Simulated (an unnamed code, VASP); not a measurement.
# CsBr: VASP beside the unnamed code

```
CELL_PARAMETERS angstrom
4.28600 0.00000 0.00000
0.00000 4.28600 0.00000
0.00000 0.00000 4.28600
ATOMIC_POSITIONS crystal
Cs 0.01750 0.00000 0.00000
Br 0.50000 0.50000 0.50000
```

Change from the starting cell: all Cs atoms moved +0.075 Å, as atom 1 along Cartesian [1 0 0].

Alike in both runs: task single point; functional PBE; k mesh 6 × 6 × 6; occupations gaussian, width 0.05 eV; no spin polarisation.

|  | VASP | unnamed code |
| --- | --- | --- |
| version | VASP 6.6.1 | unnamed code |
| potentials or method | VASP PAW PBE potentials, release 64 (Cs_sv, Br) | scalar-relativistic, plane waves, PAW |
| plane-wave cutoff (eV) | 520 | 420 |
| valence electrons in the cell | 16 | 16 |

|  | VASP | unnamed code | unnamed code less VASP |
| --- | --- | --- | --- |
| gap on the k mesh at the Fermi level (eV) | 4.52 | 4.53 | +0.009 |
| least direct gap on the mesh (eV) | 4.52 | 4.53 | +0.009 |
| pressure (GPa) | 1.1 | 1.1 | -0.06 |
| rms of the force components (eV/Å) | 0.039 | 0.038 | -0.0008 |

Atom by atom the forces differ by 0.001 eV/Å (rms over components).

Caveats: spin-orbit coupling is left out, which moves the levels of the heavy elements.

Cost of the runs:

|  | VASP | unnamed code |
| --- | --- | --- |
| wall time | not given | 4.7 s |
| run on | 1 core | 1 thread |
| processor | Intel Xeon Platinum 8259CL (Skylake/Cascade Lake) | not recorded |
| launch command | `mpirun -np 1 vasp_std > vasp.out` | `dft run input.yaml --threads 1 --pin off --max-ram 1228MiB --backend cpu --events-out ev --progress --plain --runs-dir out` |

Each run was timed once on a shared host, so it is rough. A run may also have computed things that aren't shown. The unnamed code was a development build. These times show the scale of the cost.
